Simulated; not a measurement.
Input for the program (plane-wave DFT), Bi₂Te₂S:

```yaml
crystal:
  lattice:
    - [2.1585286504, 1.2462270973, 10.0041877458]
    - [-2.1585286504, 1.2462270973, 10.0041877458]
    - [0.0, -2.4924541947, 10.0041877458]
  atoms:
    - { symbol: Bi, position: [0.608, 0.608, 0.608] }
    - { symbol: Bi, position: [0.392, 0.392, 0.392] }
    - { symbol: Te, position: [0.212, 0.212, 0.212] }
    - { symbol: Te, position: [0.788, 0.788, 0.788] }
    - { symbol: S, position: [0.0, 0.0, 0.0] }
basis:
  ecutwfc: 420
kpoints:
  mp_grid: { grid: [1, 5, 1], shift: [0.25, 0.25, 0.25] }
hamiltonian:
  xc: pbe
scf:
  occupations: { method: gaussian, width: 0.1 }
output:
  forces: true
  stress: true
  eigenvalues: true
```

Command:

```bash
dft run input.yaml --threads 1 --pin off --max-ram 1331MiB --backend cpu --events-out ev --progress --plain --runs-dir out
```

Output, shortened (HF is the Harris–Foulkes energy, dr2 the density residual in eV):

```text
Warning: crystal.symmetry: narrowed to the stabiliser of the k-point mesh — unitary ops 12 → 4; excluded 8 operations that carry the 1×5×1 mesh (shift [0.25, 0.25, 0.25]) neither onto itself nor onto its reverse (the run samples exactly the mesh kpoints.mp_grid names, as under crystal.symmetry.detect: false, and its converged state has the mesh's symmetry, not the crystal's …
basis.fft_grid_basis auto: the FFT boxes are laid along the combinations [[1, 0, -1], [0, 1, -1], [0, 0, 1]] of the cell's own vectors, 4.317, 4.317 and 10.310 Å long. The dense box has 30×30×72 points. Along the cell's own vectors, as sized, it would have 72×72×72, 5.76 times as many. Of the 12 symmetry operations that the crystal satisfies within crystal.symmetry.tolerance (time reversal apart …
Pseudopotential: Bi, paw, valence charge 15, recommended cutoff 420 eV (normal)
Pseudopotential: Te, paw, valence charge 16, recommended cutoff 420 eV (normal)
Pseudopotential: S, paw, valence charge 6, recommended cutoff 420 eV (normal)
Crystal: 5 atoms, lattice volume = 161.469 Å³
Basis set: ecut = 420 eV, 3153 PW (Γ), FFT grids on a1−a3, a2−a3, a3, exchange–correlation on 60×60×144 points (8 copies of the dense FFT grid, shifted against one another)
Bands: 41, of which v1, the nominal top of the filled ones, is band 34 counted from 1 (33 counted from 0)
Symmetry: 4 space group operations
k-points: 5
Initial density: superposition of atomic densities, corrected by the library's trained network
SCF iter   1: HF=-39651.225121 eV  Δρ=1.02e-2  dr2=3.52e-1
SCF iter   2: HF=-39651.195722 eV  Δρ=6.33e-3  dr2=1.22e-1
SCF iter   3: HF=-39651.204692 eV  Δρ=1.43e-3  dr2=5.18e-3
SCF iter   4: HF=-39651.208359 eV  Δρ=4.19e-4  dr2=4.09e-4
automatic band count: iteration 4 solves 40 bands in place of 41: the levels show a gap, and the empty bands left out lie too high to hold charge; the band table lists the bands solved (type scf.n_extra_bands for more)
SCF iter   5: HF=-39651.208883 eV  Δρ=9.88e-5  dr2=2.11e-5
SCF iter   6: HF=-39651.208931 eV  Δρ=2.58e-5  dr2=1.54e-6
SCF iter   7: HF=-39651.208934 eV  Δρ=7.22e-6  dr2=1.03e-7
SCF iter   8: F=-39651.208934 eV  HF=-39651.208934 eV  Δρ=1.78e-6  dr2=8.05e-9
SCF 1 converged in 8 iterations: F = -39651.208934 eV  dr2 = 8.05e-9
SCF converged after 8 iterations
Free energy (F): -39651.208934 eV
E sigma→0 (E₀):  -39651.208934 eV
Fermi energy:    8.681175 eV
--- Forces (eV/Å), atoms counted from 1 ---
  atom   1  Bi    -0.22753940     0.13136993     0.11878415
  atom   2  Bi     0.22753940    -0.13136993    -0.11878415
  atom   3  Te    -0.02874029     0.01659321     0.69682152
  atom   4  Te     0.02874029    -0.01659321    -0.69682152
  atom   5  S     -0.00000000     0.00000000     0.00000000
--- Stress (GPa, compression-positive) ---
        4.738498       9.892904       0.701408
        9.892904      16.161840      -0.404958
        0.701408      -0.404958      -2.920536
  P = ⅓ Tr σ = 5.9933 GPa (59.933 kbar)
```

The inputs are trials, many of them unsound on purpose. Their numbers show the effect of the settings and aren't properties of the material.

Of two timed runs behind this (PBE single point; inputs of 5 atoms), the shorter took 5.3 s of wall time and the longer 22 s, on one thread (processor not recorded). The program was a development build.
